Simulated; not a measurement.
Single points with r2SCAN, PAW, spin-restricted, at the geometries given.

Question: Rank them by band gap on the k mesh, smallest first (a metal counts as zero).
A.
ZnGeP2 (500 eV, 5×5×5 mesh on the cell that ran, as a rule the primitive one, fermi-dirac 0.1 eV)
```cif
data_structure
_symmetry_space_group_name_H-M 'I-42d'
_symmetry_Int_Tables_number 122
_cell_length_a 5.5303
_cell_length_b 5.5303
_cell_length_c 10.8985
_cell_angle_alpha 90.000
_cell_angle_beta 90.000
_cell_angle_gamma 90.000
_cell_volume 333.32
loop_
_atom_site_label
_atom_site_type_symbol
_atom_site_symmetry_multiplicity
_atom_site_Wyckoff_symbol
_atom_site_fract_x
_atom_site_fract_y
_atom_site_fract_z
_atom_site_occupancy
Ge1 Ge 4 b 0.50000 0.50000 0.00000 1
Zn1 Zn 4 a 0.00000 0.00000 0.00000 1
P1 P 8 d 0.76400 0.75000 0.62500 1
```
B.
Al2O3 (500 eV, 7×7×7 mesh on the cell that ran, as a rule the primitive one, fermi-dirac 0.1 eV)
```cif
data_structure
_symmetry_space_group_name_H-M 'R-3c:H'
_symmetry_Int_Tables_number 167
_cell_length_a 4.8222
_cell_length_b 4.8222
_cell_length_c 13.1693
_cell_angle_alpha 90.000
_cell_angle_beta 90.000
_cell_angle_gamma 120.000
_cell_volume 265.21
loop_
_atom_site_label
_atom_site_type_symbol
_atom_site_symmetry_multiplicity
_atom_site_Wyckoff_symbol
_atom_site_fract_x
_atom_site_fract_y
_atom_site_fract_z
_atom_site_occupancy
Al1 Al 12 c 0.33333 0.66667 0.31667 1
O1 O 18 e 0.66667 0.03333 0.08333 1
```
C.
YBi2IO4 (500 eV, 7×7×3 mesh on the cell that ran, as a rule the primitive one, fermi-dirac 0.1 eV)
```cif
data_structure
_symmetry_space_group_name_H-M 'P4/mmm'
_symmetry_Int_Tables_number 123
_cell_length_a 3.9565
_cell_length_b 3.9565
_cell_length_c 9.7036
_cell_angle_alpha 90.000
_cell_angle_beta 90.000
_cell_angle_gamma 90.000
_cell_volume 151.90
loop_
_atom_site_label
_atom_site_type_symbol
_atom_site_symmetry_multiplicity
_atom_site_Wyckoff_symbol
_atom_site_fract_x
_atom_site_fract_y
_atom_site_fract_z
_atom_site_occupancy
I1 I 1 b 0.00000 0.00000 0.50000 1
Bi1 Bi 2 h 0.50000 0.50000 0.74160 1
Y1 Y 1 a 0.00000 0.00000 0.00000 1
O1 O 4 i 0.50000 0.00000 0.85800 1
```

Answer: A (1.61 eV), C (1.90 eV), B (6.67 eV).

Origins: YBi2IO4, a known structure type with other elements, at an estimated volume; Al2O3, a database entry at a rescaled volume; ZnGeP2, a database entry at a rescaled volume. Caveats for one or more cells: no spin-orbit coupling, which can shift this gap by tenths of an eV; an odd or shifted mesh can miss the band edges, so this level's true gap may be smaller.

Cost: 3 timed runs behind this (inputs of 8 to 10 atoms) took 90 s to 3.3 min of wall time each, on one thread (processor not recorded). The program was a development build.
